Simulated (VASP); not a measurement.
Write the native input for VASP 6.6.1 that does the following.

- Task: core levels
- Functional: PBEsol
- Potentials or basis: VASP PAW PBE potentials, release 64 (Zr_sv, As)
- Cutoff: 520 eV
- k mesh: 3 × 3 × 2
- Occupations: methfessel-paxton, width 0.1 eV
- Spin: no spin polarisation
- Further INCAR settings: ALGO = Fast; EDIFF = 1e-06

The structure of ZrAs2 lies in POSCAR:

```
ZrAs2
1.0
    6.8010000000      3.6890000000      0.0000000000
   -6.8010000000      3.6890000000      0.0000000000
    0.0000000000      0.0000000000      9.0270000000
Zr As
8 16
Direct
    0.7625000000      0.9875000000      0.8410000000
    0.2625000000      0.4875000000      0.8410000000
    0.2375000000      0.0125000000      0.1590000000
    0.7375000000      0.5125000000      0.1590000000
    0.4875000000      0.7625000000      0.3410000000
    0.9875000000      0.2625000000      0.3410000000
    0.5125000000      0.2375000000      0.6590000000
    0.0125000000      0.7375000000      0.6590000000
    0.8345000000      0.9155000000      0.1480000000
    0.3345000000      0.4155000000      0.1480000000
    0.1655000000      0.0845000000      0.8520000000
    0.6655000000      0.5845000000      0.8520000000
    0.4155000000      0.8345000000      0.6480000000
    0.9155000000      0.3345000000      0.6480000000
    0.5845000000      0.1655000000      0.3520000000
    0.0845000000      0.6655000000      0.3520000000
    0.8140000000      0.9360000000      0.5410000000
    0.3140000000      0.4360000000      0.5410000000
    0.1860000000      0.0640000000      0.4590000000
    0.6860000000      0.5640000000      0.4590000000
    0.4360000000      0.8140000000      0.0410000000
    0.9360000000      0.3140000000      0.0410000000
    0.5640000000      0.1860000000      0.9590000000
    0.0640000000      0.6860000000      0.9590000000
```

One way to write it, as run:

INCAR

```
SYSTEM = ZrAs2
PREC     = Accurate       ! precision mode
ENCUT    = 520            ! plane-wave cutoff, eV
EDIFF    = 1E-6           ! SCF threshold, eV
ISMEAR   = 1              ! smearing method
SIGMA    = 0.1            ! smearing width, eV
LREAL    = .FALSE.        ! projectors in reciprocal space
LASPH    = .TRUE.         ! aspherical terms in the spheres
NELM     = 60             ! most SCF steps
ALGO     = Fast           ! electronic algorithm
ISIF     = 2              ! what is computed and relaxed
LWAVE    = .FALSE.        ! write WAVECAR
LCHARG   = .FALSE.        ! write CHGCAR
GGA      = PS             ! functional
ICORELEVEL= 1            
KPAR     = 4
```

KPOINTS

```
Automatic mesh
0
G
  3 3 2
  0 0 0
```

Potentials or basis: VASP PAW PBE potentials, release 64 (Zr_sv, As).

The run is started by

```sh
$ cat potpaw_PBE.64/Zr_sv/POTCAR potpaw_PBE.64/As/POTCAR > POTCAR
$ mpirun -np 4 vasp_std > vasp.out
```

Results of the run:

```json
{"Pressure": "-1.1 GPa", "Largest force": "0.446 eV/Å", "Band gap on the k mesh": "none (metal or under the smearing width)"}
```

Caveat: the PAW data sets were made with another functional, which shifts forces and pressure a little.

It took 4.6 min on 4 MPI ranks on Intel(R) Xeon(R) 6975P-C (Granite Rapids) (shared host), peak memory 0.71 GiB a rank.
